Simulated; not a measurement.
Method: DFT PBE, scalar-relativistic, plane waves, PAW. All cells share a 420 eV cutoff and Γ-centred k meshes spaced at most about 0.3 Å⁻¹ (about 0.25 or finer for metals, 2π included). Spin is collinear in cells that carry moments; the others ran without spin or lost their moments.

These are static total energies at zero pressure.

Problem. Which of these relaxed structures of CoSi is the lowest in energy?
A.
(parallel moments up to 0.6 μB)
Space group Pm-3m (No. 221). a = 2.785 Å, b = 2.785 Å, c = 2.785 Å, α = 90.00°, β = 90.00°, γ = 90.00°
```
atom  site  symmetry       x       y       z
  Si    1b      m-3m  0.5000  0.5000  0.5000
  Co    1a      m-3m  0.0000  0.0000  0.0000
```

B.
(no moments)
Space group P2_13 (No. 198). a = 4.430 Å, b = 4.430 Å, c = 4.430 Å, α = 90.00°, β = 90.00°, γ = 90.00°
```json
{"atom": "Co", "site": "4a", "symmetry": ".3.", "x": "0.8550", "y": "0.6450", "z": "0.3550"}
{"atom": "Si", "site": "4a", "symmetry": ".3.", "x": "0.1568", "y": "0.3432", "z": "0.6568"}
```

C.
(parallel moments up to 0.2 μB)
Space group Pnma (No. 62). a = 5.325 Å, b = 2.915 Å, c = 6.006 Å, α = 90.00°, β = 90.00°, γ = 90.00°
| atom | site | symmetry | x | y | z |
| --- | --- | --- | --- | --- | --- |
| Si | 4c | .m. | 0.3117 | 0.7500 | 0.0587 |
| Co | 4c | .m. | 0.9961 | 0.7500 | 0.8019 |

D.
(no moments)
Space group Fm-3m (No. 225). a = 4.662 Å, b = 4.662 Å, c = 4.662 Å, α = 90.00°, β = 90.00°, γ = 90.00°
```tsv
atom	site	symmetry	x	y	z
Co	4a	m-3m	0.0000	0.0000	0.0000
Si	4b	m-3m	0.5000	0.0000	0.0000
```

Solution. B. The next of these, C, lies 81 meV/atom higher. Forms: B FeSi (B20) type, P2_13; C MnP type, Pnma; A caesium chloride type, Pm-3m; D rock salt type, Fm-3m. Counting Si atoms around Co (those within 1.25 times the shortest such distance or 1.15 times the sum of covalent radii): B has Co 7; C has Co 6; A has Co 8; D has Co 6. Origin: A, reached from a Materials Project cell; B, reached from a cell as deposited in COD, among other starts; C and D, invented.

A magnetic state wasn't ruled out in cells without spin, among them P2_13, Fm-3m. The magnetic state reached may not be the lowest. Cells relaxed within their symmetry can be saddle points. Some candidate types were left out of the draw beforehand, so a known form may be missing.
